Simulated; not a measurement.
**Coordination and energy in low-dimensional Cu**

Computed with DFT PBE, scalar-relativistic, plane waves, PAW.

Cutoff 420 eV, Γ-centred meshes of like density (1×1×9 for the 14-atom cell), Gaussian smearing of 0.05 eV, energies at zero smearing and 0 K, each start's symmetry kept, no spin polarisation.

Bulk Cu (Fm-3m) has 12 nearest neighbours at 2.57 Å and a cohesive energy of 3.53 eV against the spin-polarised free atom. These structures stand in vacuum and were relaxed; neighbours count within 1.1 bulk bonds.

```csv
start,atoms × neighbours,mean bond (Å),energy over bulk (eV/atom)
"[111] wire, 14 host atoms a period","6×5, 4×7, 2×9, 2×10",2.48,0.89
"[111] wire, 21 host atoms a period","1×4, 5×6, 6×7, 3×8, 4×9, 2×12",2.50,0.70
```

Problem. Compare two estimates without free parameters: bonds of fixed strength, and a band energy that grows as the square root of coordination.

Solution. With fixed bonds an atom with z neighbours loses E_coh(1 − z/12); in the second-moment picture the band narrows as √z and it loses E_coh(1 − √(z/12)). Averaged over the atoms, in eV:
| start | fixed bonds | square root | computed |
| --- | --- | --- | --- |
| [111] wire, 14 host atoms a period | 1.51 | 0.88 | 0.89 |
| [111] wire, 21 host atoms a period | 1.29 | 0.74 | 0.70 |

The rms misses are 0.61 and 0.03 eV. Fixed bonds overshoot every row: the bonds that remain grow stronger when neighbours are missing, which the square root captures in part, and the bonds shorten by up to 3 %. What is left over reflects bond lengths, electronic shells, hybridisation and moments, which neither estimate holds.

Gaps under about 0.2 eV rest on few k points and may close between them. Each run keeps its start's symmetry and one magnetic start, so lower states can exist.

Cost: 2 runs of about 91 core-minutes in all, on Arm Neoverse V2 (shared hosts).